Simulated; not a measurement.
Crystal: LiO.

```
O Li
1.0
     2.53812    0.00000    0.00000
     0.00000    2.53812    0.00000
     0.00000    0.00000    2.53812
O Li
1 1
Direct
  0.00000 0.00000 0.00000
  0.50000 0.50000 0.50000
```

The cell comes from a database or a generator and needn't be the stable form of this composition.

```yaml
Program: an electronic-structure code
Task: relaxation of cell and atoms
Functional: r2SCAN
Potentials_or_basis: built-in PAW
Cutoff: "500 eV (not typed: the program's choice for these potentials)"
k_mesh: 10 × 10 × 10
Occupations: fermi-dirac, width 0.05 eV
Spin: no spin polarisation
```

At the start: volume 8.18 Å³/atom.

**Question.** How do energy, volume and symmetry change on relaxing?

**Answer.** It ends after 6 steps and the volume is 7.44 Å³/atom (-9.0 %); space group Pm-3m (No. 221, to 0.05 Å).

The path:
```csv
step,energy change (eV),largest force (eV/Å),volume (Å³)
1,0.0000,0.0000,16.35
2,-0.0250,0.0000,15.72
3,-0.0384,0.0000,14.74
4,-0.0387,0.0000,14.89
5,-0.0388,0.0000,14.88
6,-0.0381,0.0000,14.88
```

Final structure:
```xyz
2
Lattice="2.4596 0.0000 0.0000 0.0000 2.4596 0.0000 0.0000 0.0000 2.4596" Properties=species:S:1:pos:R:3 pbc="T T T"
O     0.0000    0.0000    0.0000
Li    1.2298    1.2298    1.2298
```

Caveat: the plane-wave basis is chosen anew once the cell has moved, so the energies of steps on either side of that aren't comparable; an odd number of electrons without spin polarisation forces a metal; a magnetic or distorted state may lie lower; the PAW data sets come from PBE, with cores solved anew for the run's functional, which leaves a small shift of forces and pressure.

The r2SCAN cell relaxation behind this (2 atoms in its input) took 4.7 s on 2 threads of Arm Neoverse V1, with a peak memory of 0.31 GiB. Launch command: `dft run input.yaml --threads 2 --pin off --max-ram 5632MiB --backend cpu --events-out ev --progress --plain --runs-dir out`. The host was shared, so the time is rough. The program was a development build.
